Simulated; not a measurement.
# MgTl (Pm-3m)

Level of theory: DFT PBE, scalar-relativistic, plane waves, PAW.

Plane waves to 420 eV, a k mesh through Γ of 12×12×12 on the computed 2-atom cell and Gaussian smearing (0.10 eV); no spin polarisation.

The structure is relaxed at this level of theory with its symmetry kept. Whether it is the stable form of this composition wasn't checked.

```cif
data_structure
_symmetry_space_group_name_H-M 'P 1'
_symmetry_Int_Tables_number 1
_cell_length_a 3.6935
_cell_length_b 3.6935
_cell_length_c 3.6935
_cell_angle_alpha 90.000
_cell_angle_beta 90.000
_cell_angle_gamma 90.000
_cell_volume 50.39
loop_
_atom_site_label
_atom_site_type_symbol
_atom_site_fract_x
_atom_site_fract_y
_atom_site_fract_z
_atom_site_occupancy
Mg1 Mg 0.00000 0.00000 0.00000 1
Tl1 Tl 0.50000 0.50000 0.50000 1
```

```json
{
  "Space group": "Pm-3m (No. 221)",
  "Volume per atom": "170.0 bohr³",
  "Formation energy from the elements' standard states (uncorrected)": "-0.040 eV/atom",
  "Kohn–Sham band gap": "none (metal)",
  "Density of states at the Fermi level": "0.80 states/eV per cell",
  "Löwdin character within 0.5 eV of the Fermi level": "Tl 6p 67 %, Mg 3s 14 %, Tl 6s 11 %, unprojected 8 %",
  "Bulk modulus": "33 GPa",
  "Its pressure derivative": "4.9",
  "Bader charges (e)": "Mg (1 in the cell) 1.19, Tl (1 in the cell) -1.19"
}
```

Spin-orbit coupling is left out, which matters for the bands of heavy elements.

Cost: 11 of the runs behind this (inputs of 2 atoms) took 3 to 23 s of wall time each (median 3.9 s), on one thread of Arm Neoverse V1 (where recorded). Of these: PBE single point (8 runs), 3 to 23 s each; PBE cell relaxation, 17 s. The times give a sense of scale, and aren't a controlled comparison. Some hosts were shared, so the times are rough. The program was a development build.
